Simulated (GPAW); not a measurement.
Crystal: TiC.

```xyz
2
Lattice="0.0000 2.1657 2.1657 2.1657 0.0000 2.1657 2.1657 2.1657 0.0000" Properties=species:S:1:pos:R:3 pbc="T T T"
Ti    0.0000    0.0000    0.0000
C     2.1657    2.1657    2.1657
```

The cell is a database's computed one.

| Item | Value |
| --- | --- |
| Program | GPAW 26.7.0 |
| Task | relaxation of cell and atoms |
| Functional | PBEsol |
| Dispersion | D4 |
| Potentials or basis | PAW data sets generated in the run's folder for this functional |
| Cutoff | 800 eV |
| Basis | pw |
| k mesh | 11 × 11 × 11 |
| Occupations | fermi-dirac, width 0.05 eV |
| Spin | no spin polarisation |

At the start: pressure -8.5 GPa; volume 10.16 Å³/atom.

Problem. How do energy, volume and symmetry change on relaxing?

Solution. Over 3 steps the energy falls by 7.9 meV/atom and the volume is 9.82 Å³/atom (-3.3 %); space group Fm-3m (No. 225, to 0.05 Å).

The path:
```
step  energy change (eV)  largest force (eV/Å)  pressure (GPa)  volume (Å³)
   1              0.0000                0.0000           -8.53        20.32
   2             -0.0096                0.0000           -5.69        20.08
   3             -0.0158                0.0000            0.21        19.64
```

Final structure:
```
Ti C
1.0
     0.00008    2.14135    2.14135
     2.14135    0.00008    2.14135
     2.14135    2.14135    0.00008
Ti C
1 1
Direct
  0.00000 0.00000 0.00000
  0.50000 0.50000 0.50000
```

Caveat: the real-space grid changes only in steps as the cell moves; pairwise dispersion overbinds metals, which lowers pressure and volume.

Time and hardware: the PBEsol+D4 cell relaxation behind this (2 atoms in its input) took 85 s on one thread of Arm Neoverse V2. The host was shared, so the time is rough.
